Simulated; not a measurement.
Crystal: CoH.

```
CELL_PARAMETERS angstrom
0.00000 1.84296 1.84296
1.84296 0.00000 1.84296
1.84296 1.84296 0.00000
ATOMIC_POSITIONS crystal
Co 0.00000 0.00000 0.00000
H 0.50000 0.50000 0.50000
```

The cell comes from a database or a generator and needn't be the stable form of this composition.

Base run:

| Property | Result |
| --- | --- |
| Program | unnamed code |
| Functional | PBE |
| Potentials or basis | built-in PAW |
| Cutoff | 420 eV (not typed: the program's choice for these potentials) |
| k mesh | 10 × 10 × 10 |
| Occupations | fermi-dirac, width 0.05 eV |
| Spin | collinear spin, ferromagnetic start |
| Starting moments | [0.5, 0.0] μB |
| Fixed moment | 0.5 μB |

Its results: pressure -1.0 GPa; site moments Co +0.51; H -0.01 μB.

Problem. The run is repeated on the same cell with these changes: fixed moment from 0.5 μB to 1.5 μB; moments at the start from [0.5, 0.0] to [1.5, 0.0]. What comes out?

Solution. Pressure 7.2 GPa; site moments Co +1.45; H -0.01 μB.

Caveats: the total moment is fixed, so each spin has its own Fermi level; the thresholds are loose for stress.

Of two timed runs behind this (PBE single point; inputs of 2 atoms), the shorter took 0.7 s of wall time and the longer 0.75 s, on 2 threads of Arm Neoverse V2. Launch command: `dft run input.yaml --threads 2 --pin off --max-ram 5632MiB --backend cpu --events-out ev --progress --plain --runs-dir out`. The hosts were shared, and the program was a development build.
